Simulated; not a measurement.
**Sb2Au: computed DOS**

```
Sb Au
1.0
     0.00000    3.32800    3.32800
     3.32800    0.00000    3.32800
     3.32800    3.32800    0.00000
Sb Au
2 1
Direct
  0.25000 0.25000 0.25000
  0.75000 0.75000 0.75000
  0.00000 0.00000 0.00000
```

The geometry is COD entry 9009002, unchecked; take it as a test cell.

Spin–orbit coupling is left out, though it moves levels of the heavy atoms by tenths of an eV or more.

The calculation used DFT, PBE, all-electron LAPW, scalar-relativistic.

The runs use a Γ-centred 9×9×9 k mesh, Fermi–Dirac smearing of 0.08 eV, basis error target 1 meV/atom, no spin polarisation.

States per eV and cell, averaged over 0.6 eV, from -13.0 to 6.0 eV, with energies (bin centres) from the Fermi level; empty bins are left out. The partial columns, the largest 3 alone, are projections on Löwdin-orthogonalised atomic shells (those that the program's projection atoms carry: the occupied ones and, for some elements, an empty d or f shell; other empty shells have no column), summed over atoms of an element. Weights on diffuse s and p shells depend on that basis and aren't pure angular character.

| E (eV) | total | Sb 5p | Au 5d | Sb 5s |
| --- | --- | --- | --- | --- |
| -12.8 | 0.18 | 0.01 | 0.00 | 0.11 |
| -12.2 | 0.49 | 0.06 | 0.00 | 0.32 |
| -11.6 | 0.76 | 0.11 | 0.01 | 0.51 |
| -11.0 | 1.25 | 0.17 | 0.06 | 0.90 |
| -10.4 | 1.28 | 0.16 | 0.09 | 1.00 |
| -9.8 | 1.68 | 0.19 | 0.26 | 1.23 |
| -9.2 | 0.65 | 0.08 | 0.13 | 0.43 |
| -8.6 | 0.27 | 0.04 | 0.06 | 0.16 |
| -8.0 | 0.10 | 0.01 | 0.03 | 0.06 |
| -7.4 | 0.35 | 0.20 | 0.05 | 0.02 |
| -6.8 | 1.19 | 0.54 | 0.43 | 0.05 |
| -6.2 | 5.64 | 1.58 | 3.82 | 0.06 |
| -5.6 | 6.40 | 0.66 | 5.46 | 0.09 |
| -5.0 | 3.90 | 0.41 | 3.07 | 0.24 |
| -4.4 | 1.54 | 0.44 | 0.82 | 0.20 |
| -3.8 | 1.54 | 0.83 | 0.46 | 0.14 |
| -3.2 | 1.39 | 0.87 | 0.31 | 0.12 |
| -2.6 | 1.34 | 0.92 | 0.24 | 0.11 |
| -2.0 | 1.66 | 1.14 | 0.25 | 0.19 |
| -1.4 | 1.55 | 1.05 | 0.20 | 0.21 |
| -0.8 | 0.82 | 0.54 | 0.09 | 0.12 |
| -0.2 | 1.05 | 0.72 | 0.11 | 0.14 |
| 0.4 | 1.54 | 1.14 | 0.18 | 0.08 |
| 1.0 | 2.13 | 1.47 | 0.17 | 0.05 |
| 1.6 | 1.95 | 1.37 | 0.10 | 0.03 |
| 2.2 | 2.55 | 1.68 | 0.08 | 0.03 |
| 2.8 | 1.62 | 1.16 | 0.04 | 0.01 |
| 3.4 | 1.61 | 1.04 | 0.04 | 0.01 |
| 4.0 | 0.91 | 0.41 | 0.01 | 0.01 |
| 4.6 | 0.89 | 0.09 | 0.01 | 0.00 |
| 5.2 | 1.42 | 0.09 | 0.01 | 0.01 |
| 5.8 | 1.38 | 0.08 | 0.00 | 0.01 |

Where is the centre of the filled Au 5d states between -14 eV and the top of the filled states?

-5.46 eV from the Fermi level.

Cost: the run behind this (3 atoms in its input) took 69 s of wall time on one thread of Arm Neoverse V2, with a peak memory of 0.48 GiB. The command was `dft run input.yaml --threads 1 --pin off --max-ram 4096MiB --backend cpu --events-out ev --progress --plain --runs-dir out`. The host was shared, so the time is rough. The program was a development build.
